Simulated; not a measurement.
LaSb: equation of state with r2SCAN

LaSb:

```
La Sb
1.0
     0.00000    3.24500    3.24500
     3.24500    0.00000    3.24500
     3.24500    3.24500    0.00000
La Sb
1 1
Direct
  0.00000 0.00000 0.00000
  0.50000 0.50000 0.50000
```

```
Program             : unnamed code
Task                : equation of state
Functional          : r2SCAN
Potentials or basis : all-electron LAPW, scalar-relativistic
Basis error allowed : 0.001 eV/atom
k mesh              : 7 × 7 × 7
Occupations         : fermi-dirac, width 0.05 eV
Spin                : no spin polarisation
```

The equilibrium volume is 35.35 Å³/atom. The bulk modulus is 55 GPa and the pressure derivative of the bulk modulus is 4.0.

Energy against volume, from the lowest point:
```
volume (Å³/atom)  energy (meV/atom)
          32.120              59.56
          32.803              35.72
          33.487              18.42
          34.170               7.05
          34.853               1.08
          35.537               0.00
          36.220               3.35
```

All runs of the series together: 35 s on 2 threads of Arm Neoverse V1, with other jobs on the host.

Spin-orbit coupling is left out, which matters for the levels of La, Sb. Zero-point motion and thermal expansion aren't in these numbers.
